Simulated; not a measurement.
## Relaxation of Te2Rh

All numbers below come from an electronic-structure code, DFT PBEsol, scalar-relativistic, plane waves, PAW. Run with 420 eV cutoff, 12×12×8 k-mesh, Gaussian smearing of 0.10 eV, no spin polarisation.

What was changed: biaxial strain in the a-b plane, c and atoms relaxed: +2.0 %.

A cell with an odd number of electrons and no spin polarisation is a metal by construction and may be lower with spin.

Command:

```bash
dft run input.yaml --threads 1 --pin off --max-ram 1331MiB --backend cpu --events-out ev --progress --plain --runs-dir out
```

Input:

```yaml
crystal:
  lattice:
    - [3.9913167072, 0.0, 0.0]
    - [-1.9956583536, 3.456581663, 0.0]
    - [0.0, 0.0, 5.2288885071]
  atoms:
    - { symbol: Te, position: [0.3333333333, 0.6666666667, 0.2562054654] }
    - { symbol: Te, position: [0.6666666667, 0.3333333333, 0.7437945346] }
    - { symbol: Rh, position: [0.0, 0.0, 0.0] }
basis:
  ecutwfc: 420
kpoints:
  mp_grid: { grid: [12, 12, 8] }
hamiltonian:
  xc: pbesol
scf:
  occupations: { method: gaussian, width: 0.1 }
output:
  forces: true
  stress: true
  eigenvalues: true
relax:
  adjacent_minimum: "off"
  f_tol: 0.008
  max_steps: 40
  cell: { stress_tol: 0.015, fix: [a, b, gamma] }
```

F is the free energy. Steps run on the plane waves of an earlier cell, but the last one, and at times one on the way, on a freshly chosen basis, so a repeated geometry can differ a little in energy. The held parts of the cell keep their stress, so P needn't end at zero.

At step 2 the energy rises: a step can overshoot before the optimiser corrects it.

Steps:

```
step F − F(1) (eV) largest force component (eV/Å) V (Å³/atom) P (GPa)
   1         0.0000                           0.283       24.046    -3.29
   2         0.0432                           0.738       23.957     1.52
   3        -0.0108                           0.030       23.751    -1.60
   4        -0.0108                           0.012       23.824    -1.58
   5        -0.0109                           0.000       23.792    -1.56
   6        -0.0107                           0.000       23.792    -1.56
```

Relaxed structure:

```yaml
crystal:
  lattice:
    - [3.99132, 0.00000, 0.00000]
    - [-1.99566, 3.45658, 0.00000]
    - [0.00000, 0.00000, 5.17355]
  atoms:
    - { symbol: Te, position: [0.33333, 0.66667, 0.25188] }
    - { symbol: Te, position: [0.66667, 0.33333, 0.74812] }
    - { symbol: Rh, position: [0.00000, 0.00000, 0.00000] }
```

Symmetry: P-3m1, No. 164, trigonal system. The conventional cell has a = 3.991 Å, b = 3.991 Å, c = 5.174 Å, α = 90.00°, β = 90.00°, γ = 120.00°. Te (site symmetry 3m) has 3 Rh at 2.65 Å as nearest neighbours. Rh (site symmetry -3m) has 6 Te at 2.65 Å as nearest neighbours.

The run converged. The run took roughly 110 core-seconds.